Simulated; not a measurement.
## What a change of settings does to a run on MnRh

The cell is the one relaxed in the Materials Project (mp-417), not relaxed further here; entries there can be hypothetical. The listed cell was then made from it by scaling, straining or moving an atom.

First run: DFT, PBE, all-electron LAPW, scalar-relativistic.

Command: `dft run input.yaml --threads 1 --pin off --max-ram 3072MiB --backend cpu --events-out ev --progress --plain --runs-dir out` The run took 15 s on 1 thread of AMD EPYC 9R45 (Zen 5), with other jobs on the host.

```yaml
crystal:
  lattice:
    - [2.9662125432, 0.0, 0.0]
    - [0.0, 2.9662125432, 0.0]
    - [0.0, 0.0, 2.9662125432]
  atoms:
    - { symbol: Mn, position: [0.0, 0.0, 0.0], spin: 4.0 }
    - { symbol: Rh, position: [0.5, 0.5, 0.5], spin: 1.0 }
magnetization:
  spin_polarized: true
kpoints:
  mp_grid: { grid: [11, 11, 11] }
scf:
  occupations: { method: fermi_dirac, width: 0.05 }
hamiltonian:
  xc: pbe
  pseudopotentials: { kind: all_electron, lapw: { basis_error: 0.001 } }
output:
  forces: true
  stress: true
  eigenvalues: true
```

Result: converged; pressure 14.19 GPa; moment 4.02 μB; 10 SCF iterations.

The input is then changed:

```diff
@@ -14,5 +14,5 @@
   occupations: { method: fermi_dirac, width: 0.05 }
 hamiltonian:
-  xc: pbe
+  xc: lda
   pseudopotentials: { kind: all_electron, lapw: { basis_error: 0.001 } }
 output:
```

Q: Predict the outcome of the changed run.

A: It converged; pressure -2.93 GPa; moment 3.96 μB; 10 SCF iterations.

The results part of its log:

```
SCF 1 converged in 10 iterations: F = -161533.759709 eV  dr2 = 1.16e-9
SCF converged after 10 iterations
Magnetization: 3.9560 μB (22.9780 up, 19.0220 down)
Absolute magnetization: 3.9780 μB (∫|ρ↑−ρ↓|)
Spin contamination: 0.0785 ħ² per cell (⟨S²⟩ above its minimum at these occupations)
Per-site moments (μB) at R_I (Å): [(3.2848710990546106, 1.2601600275540488), (0.615163051553214, 1.308655349602866)]
Free energy (F): -161533.759709 eV
Harris-Foulkes:  -161533.759709 eV  (|F-HF|=3.55e-9)
Internal energy: -161533.746096 eV  (E = F + TS)
E sigma→0 (E₀):  -161533.752903 eV
Entropy (-TS):   -0.013613 eV (-6.807 meV/atom)
Fermi energy:    21.231853 eV
--- Per-component energies (eV) ---
  E_band       = -3000.652070
  E_kinetic    = 167306.748764
  E_xc         = -5021.287630
  E_electrostatic = -323819.207231  (all electrons and nuclei)
  E_smearing   = -0.013613  (= −TS)
  E_closure    = 0.000000  (closes the sum)
  E_atoms      = -161514.596644  (free atoms, spherical and without spin; not in F)
  Σ components = -161533.759709   (vs F -161533.759709, Δ=0.00e0)
  Basis errors (estimates in eV, not in F): energy 2.8e-4 per atom: plane waves 2.3e-4 (1.2e-4 summed), levels above the bands 7.3e-93, relativity 6.0e-9, radial functions 4.9e-5, core shells 7.1e-7; eigenvalues (radial functions only) 2.2e-6; not estimated: angular momenta, meshes, grids; target (lapw.basis_error) 1.0e-3; muffin-tin radii Mn 1.260 Å, Rh 1.309 Å
--- Forces (eV/Å), atoms counted from 1 ---
  atom   1  Mn    -0.00000000     0.00000000     0.00000000
  atom   2  Rh    -0.00000000     0.00000000    -0.00000000
  max |Σ_I F_I| component: 1.46e-29 eV/Å
--- Stress (GPa, compression-positive) ---
       -2.929172       0.000000       0.000000
        0.000000      -2.929172       0.000000
        0.000000       0.000000      -2.929172
  P = ⅓ Tr σ = -2.9292 GPa (-29.292 kbar)
--- Band table (eV; the first three rows and the last of 112) ---
  k-point 0 ↑: bands = ["-275.6884", "-275.6884", "-275.6437", "-275.6437", "-275.6437", "-58.8798", "-57.4056", "-27.9635", "-27.9635", "-27.9635", "-25.2945", "-25.2945", "-25.2945", "12.7702", "15.3818", "15.3818", "18.3261", "18.3261", "18.3261", "20.1732", "20.1732", "21.5901", "21.5901", "21.5901", "30.0471", "30.0471", "30.0471", "37.8262", "37.8262"]
  k-point 1 ↑: bands = ["-275.6884", "-275.6884", "-275.6437", "-275.6437", "-275.6437", "-58.8789", "-57.4053", "-27.9674", "-27.9619", "-27.9619", "-25.3078", "-25.2951", "-25.2951", "12.9412", "15.4621", "15.4910", "18.3218", "18.3218", "18.3846", "20.0652", "20.2146", "21.3713", "21.3713", "21.5156", "29.2417", "30.4535", "30.4535", "37.5983", "38.1372"]
  k-point 2 ↑: bands = ["-275.6884", "-275.6884", "-275.6437", "-275.6437", "-275.6437", "-58.8766", "-57.4044", "-27.9777", "-27.9575", "-27.9575", "-25.3436", "-25.2968", "-25.2968", "13.4344", "15.6983", "15.7904", "18.3204", "18.3204", "18.5568", "19.7541", "20.3333", "20.8348", "20.8348", "21.3009", "27.4855", "31.5459", "31.5459", "37.0739", "38.2692"]
  k-point 55 ↓: bands = ["-275.5512", "-275.5512", "-275.5512", "-275.5312", "-275.5312", "-56.9120", "-55.4123", "-24.9831", "-24.9651", "-24.9651", "-24.6573", "-24.6573", "-24.6388", "17.0510", "17.1327", "17.1327", "19.9081", "19.9081", "19.9470", "21.5762", "21.5762", "23.5134", "23.5134", "29.3924", "30.4714", "30.4714", "30.7650", "32.1907", "32.3455"]
```
